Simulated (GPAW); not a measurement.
# SnS (F-43m) in GPAW: single point with PBE

Aim: the single point of SnS with PBE.

All numbers are computed with GPAW 26.7.0; they aren't measurements. Logs are shortened: lines on timing, memory, paths and dates and some standing lists are left out, and cuts for length are marked. The log counts tension as positive stress, the text compression.

## 1. The crystal as given

The structure is cubic, space group F-43m (No. 216). The conventional cell has a = 6.530 Å, b = 6.530 Å, c = 6.530 Å, α = 90.00°, β = 90.00°, γ = 90.00°. Sn (site symmetry -43m) has 4 S at 2.83 Å as nearest neighbours. S (site symmetry -43m) has 4 Sn at 2.83 Å as nearest neighbours.

Measurements of this composition are mostly on another form, of space group No. 62.

## 2. Single point, PBE

File run.py:

```python
from ase.dft.bandgap import bandgap
from ase.io import read, write
from ase.units import GPa
from gpaw import GPAW, PW

atoms = read('POSCAR')

calc = GPAW(mode=PW(450),
            xc='PBE',
            kpts={'size': (6, 6, 6), 'gamma': True},
            occupations={'name': 'fermi-dirac', 'width': 0.05},
            nbands=19,
            maxiter=120,
            txt='gpaw.txt')
atoms.calc = calc
energy = atoms.get_potential_energy()
forces = atoms.get_forces()
stress = atoms.get_stress()
calc.write('gs.gpw')
write('result.traj', atoms)
print(f'Energy: {energy:.6f} eV')
print('Forces (eV/A):')
print(forces.round(4))
print('Stress (GPa):', (stress / GPa).round(3))
print('Fermi level:', round(calc.get_fermi_level(), 4), 'eV')
print(f'Gap: {bandgap(calc)[0]:.4f} eV, direct: {bandgap(calc, direct=True)[0]:.4f} eV')
```

File POSCAR:

```
SnS
1.0
    0.0000000000      3.2651420000      3.2651420000
    3.2651420000      0.0000000000      3.2651420000
    3.2651420000      3.2651420000      0.0000000000
Sn S
1 1
Direct
    0.0000000000      0.0000000000      0.0000000000
    0.2500000000      0.2500000000      0.2500000000
```

Potentials or basis: GPAW PAW data sets (gpaw-data 1.2.1), pw.

The run is started by

```bash
OMP_NUM_THREADS=1 python run.py
```

gpaw.txt:

```text
__  _  _
 | _ |_)|_||  |
 |__||  | ||/\| - 26.7.0

Input parameters:
  mode=PW(ecut=450.00000000000006),
  kpts=MonkhorstPack(size=(6, 6, 6), gamma=True),
  maxiter=120,
  nbands=19,
  occupations=Occupations(name='fermi-dirac', width=0.05),
  xc=XC(name='PBE')

Diagonalizing LCAO Hamiltonian
Converting LCAO to pw mode

            S

       Sn

Atoms  # Å, Bohr magnetons
|   | symbol |        x |        y |        z |    initial magnetic moments |
|---|--------|----------|----------|----------|-----------------------------|
| 0 |     Sn | 0.000000 | 0.000000 | 0.000000 | ( 0.0000,  0.0000,  0.0000) |
| 1 |      S | 1.632571 | 1.632571 | 1.632571 | ( 0.0000,  0.0000,  0.0000) |

Unit cell  # Å
| periodic |        x |        y |        z |  lengths |    angles |
|----------|----------|----------|----------|----------|-----------|
|      yes | 0.000000 | 3.265142 | 3.265142 | 4.617608 | 60.000000 |
|      yes | 3.265142 | 0.000000 | 3.265142 | 4.617608 | 60.000000 |
|      yes | 3.265142 | 3.265142 | 0.000000 | 4.617608 | 60.000000 |

Number of symmetries: 24
Symmetry operations  # r_c * U_cc + t_c -> r_c
|    | kind |            matrix            |
|----|------|------------------------------|
|  0 |  E   |  1, 0, 0,  0, 1, 0,  0, 0, 1 |
|  1 |  σ   |  1, 0, 0,  0, 0, 1,  0, 1, 0 |
|  2 |  σ   |  1, 0,-1,  0, 1,-1,  0, 0,-1 |
|  3 |  C3  |  1, 0,-1,  0, 0,-1,  0, 1,-1 |
|  4 |  C3  |  1,-1, 0,  0,-1, 1,  0,-1, 0 |
|  5 |  σ   |  1,-1, 0,  0,-1, 0,  0,-1, 1 |
|  6 |  σ   |  0, 1, 0,  1, 0, 0,  0, 0, 1 |
|  7 |  C3  |  0, 1, 0,  0, 0, 1,  1, 0, 0 |
|  8 |  C2  |  0, 1,-1,  1, 0,-1,  0, 0,-1 |
|  9 |  S4  |  0, 1,-1,  0, 0,-1,  1, 0,-1 |
| 10 |  C3  |  0, 0, 1,  1, 0, 0,  0, 1, 0 |
| 11 |  σ   |  0, 0, 1,  0, 1, 0,  1, 0, 0 |
| 12 |  S4  |  0, 0,-1,  1, 0,-1,  0, 1,-1 |
| 13 |  C3  |  0, 0,-1,  0, 1,-1,  1, 0,-1 |
| 14 |  S4  |  0,-1, 1,  1,-1, 0,  0,-1, 0 |
| 15 |  C2  |  0,-1, 1,  0,-1, 0,  1,-1, 0 |
| 16 |  C3  |  0,-1, 0,  1,-1, 0,  0,-1, 1 |
| 17 |  S4  |  0,-1, 0,  0,-1, 1,  1,-1, 0 |
| 18 |  S4  | -1, 1, 0, -1, 0, 1, -1, 0, 0 |
| 19 |  C3  | -1, 1, 0, -1, 0, 0, -1, 0, 1 |
| 20 |  C3  | -1, 0, 1, -1, 1, 0, -1, 0, 0 |
| 21 |  S4  | -1, 0, 1, -1, 0, 0, -1, 1, 0 |
| 22 |  σ   | -1, 0, 0, -1, 1, 0, -1, 0, 1 |
| 23 |  C2  | -1, 0, 0, -1, 0, 1, -1, 1, 0 |

BZ-sampling:
  Number of BZ points: 216
  Number of IBZ points: 16

  Monkhorst-Pack size: [6, 6, 6]
  Monkhorst-Pack shift: [0.08333333333333333, 0.08333333333333333, 0.08333333333333333]

K-points  # in reciprocal-cell coordinates
|     |                                coordinates |     weight |
|-----|--------------------------------------------|------------|
|   0 | (  0.00000000,   0.00000000,   0.00000000) | 0.00462963 |
|   1 | (  0.16666667,   0.16666667,   0.00000000) | 0.02777778 |
|   2 | (  0.16666667,   0.16666667,   0.16666667) | 0.03703704 |
|   3 | (  0.33333333,   0.16666667,   0.16666667) | 0.05555556 |
|   4 | (  0.33333333,   0.33333333,  -0.33333333) | 0.05555556 |
|   5 | (  0.33333333,   0.33333333,   0.00000000) | 0.02777778 |
|   6 | (  0.33333333,   0.33333333,   0.16666667) | 0.11111111 |
|   7 | (  0.33333333,   0.33333333,   0.33333333) | 0.03703704 |
|   8 | (  0.50000000,   0.33333333,  -0.33333333) | 0.11111111 |
|   9 | (  0.50000000,   0.33333333,  -0.16666667) | 0.05555556 |
| ... |                                            |            |
|  15 | (  0.50000000,   0.50000000,   0.50000000) | 0.01851852 |

Plane wave coefficients: 1527
Cutoff: 450.00000000000006 eV

Spin-components: 1 (collinear spins)
Bands:           19
Projectors:      11
Spin-degeneracy: 2
Datatype:        complex128

Parallelization:
  kpt:    1
  domain: 1
  band:   1

Density:
  Valence electrons: 20.0
  Components: 1
  Grid points: [24 24 24]
  Charge: 0.0  # |e|

Potential:
  Grid points: [24 24 24]

species:
  Sn:
    name:    Tin
    Z:       50.0
    valence: 14
    core:    36
    charge:  0.0  # [|e|]
    compensation charges:
      type: gauss
      rc: 0.38  # [Å]
      lmax: 2
    cutoffs:
      filter: 2.23  # [Å]
      core: 2.35  # [Å]
    projectors
    | kind |    occ | energy [eV] | rcut [Å] |
    |------|--------|-------------|----------|
    |   5s |  2.000 |     -10.538 |    1.201 |
    |   5p |  2.000 |      -3.696 |    1.270 |
    |   4d | 10.000 |     -25.845 |    1.185 |
    |    s |        |      16.674 |    1.201 |
    |    p |        |      23.515 |    1.270 |
    |    d |        |       1.367 |    1.185 |

    Using partial waves for Sn as LCAO basis

  S:
    name:    Sulfur
    Z:       16.0
    valence: 6
    core:    10
    charge:  0.0  # [|e|]
    compensation charges:
      type: gauss
      rc: 0.24  # [Å]
      lmax: 2
    cutoffs:
      filter: 1.77  # [Å]
      core: 1.66  # [Å]
    projectors
    | kind |    occ | energy [eV] | rcut [Å] |
    |------|--------|-------------|----------|
    |   3s |  2.000 |     -17.254 |    0.974 |
    |   3p |  4.000 |      -7.008 |    0.979 |
    |    s |        |       9.957 |    0.974 |
    |    p |        |      20.203 |    0.979 |
    |    d |        |       0.000 |    0.900 |

    Using partial waves for S as LCAO basis

Reference energy: -178868.313205  # eV

eigensolver:
  PPCG
  Converge bands: occupied
  niter=2

density mixing:
  MSR1-Mixer
  Pratt-step length: 0.05
  Maximum mixing coefficient: 0.75
  Old densities: 10
  SVD Regularization: 0.005
  Good broyden scale: 1.0
  Trust region scale: 1.0
  Backstep threshold: 4.0
  History deletion threshold: 6.0
  Fourier metric: weight=20.0, sigma=0.015

occupation numbers:
  Fermi-Dirac:
    width: 0.0500  # eV

poisson solver:
  ecut: 3600.0000000000005  # eV

xc functional:
  name: PBE with 2 nearest neighbor stencil

convergence criteria:
- Maximum [total energy] change in last 3 cyles: 0.0005 eV / valence electron
- Maximum integral of absolute [dens]ity change: 0.0001 electrons / valence electron
- Maximum integral of absolute [eigenst]ate change: 4e-08 eV^2 / valence electron
maximum number of iterations: 120

SCF iterations
|iter     | |      energy | eigst |  dens |
|---------|-|-------------|-------|-------|
|iter:   1| |   -8.965173 | -0.29 |       |
|iter:   2| |   -8.830069 | -2.06 | -1.13 |
|iter:   3| |   -8.450550 | -1.76 | -1.18 |
|iter:   4| |   -8.450804 | -3.68 | -1.80 |
|iter:   5| |   -8.451450c| -4.00 | -2.09 |
|iter:   6| |   -8.451495c| -5.68 | -3.08 |
|iter:   7| |   -8.451510c| -6.61 | -3.48 |
|iter:   8| |   -8.451511c| -7.86c| -4.36c|

Converged in 8 steps
Energy contributions relative to reference atoms: (reference = -178868.313205)

Energy contributions:
  Kinetic:          10.207588
  Coulomb:         -11.527899
  Zero:              0.089270
  External:          0.000000
  Xc:               -7.219969
  Entropy:          -0.001001
  Spinorbit:         0.000000
  ----------------------------
  Free energy:      -8.452011
  Extrapolated:     -8.451511

dipole moment: (-24.202277, -24.202277, -24.202277)  # |e|*Ang

Fermi level: 3.279
Eigenvalues  # (at kpt = [0.000, 0.000, 0.000])
| band index |      eig [eV] | occ [0-2] |
|------------|---------------|-----------|
|          0 |       -18.426 |     2.000 |
|        ... |               |           |
|          2 |       -18.426 |     2.000 |
|          3 |       -18.412 |     2.000 |
|          4 |       -18.412 |     2.000 |
|          5 |        -9.757 |     2.000 |
|          6 |        -1.760 |     2.000 |
|          7 |         0.839 |     2.000 |
[... 9 lines left out ...]
|         17 |        12.360 |     0.000 |
|         18 |        12.360 |     0.000 |

Gap: 0.313 eV
Transition (v -> c):
  (s=0, k=9, n=9, [0.50, 0.33, -0.17]) -> (s=0, k=12, n=10, [0.50, 0.50, 0.00])
Direct/indirect transitions are different
Direct gap: 0.735 eV
Transition at: (s=0, k=12, n=9, [0.50, 0.50, 0.00])

Forces  # eV/Ang
|       x |        y |        z |
|---------|----------|----------|
| 0.00000 |  0.00000 |  0.00000 |  # Sn   0
| 0.00000 | -0.00000 | -0.00000 |  # S    1

Stress tensor  # eV/Ang^3
|         x |         y |         z |
|-----------|-----------|-----------|
|  0.005521 | -0.000000 |  0.000000 |
| -0.000000 |  0.005521 | -0.000000 |
|  0.000000 | -0.000000 |  0.005521 |

# Writing to gs.gpw (mode='')
```

It took 7.7 s on 1 thread of Arm Neoverse V2, shared host; peak memory 0.15 GiB.

What came out:

```
Free energy            : -8.4520 eV
Pressure               : -0.9 GPa
Band gap on the k mesh : 0.31 eV, indirect (least direct gap 0.74 eV)
```

Caveat: the cutoff is short for stress and forces, so pressures can be off by a GPa or more; spin-orbit coupling is left out, which moves the levels of the heavy elements.
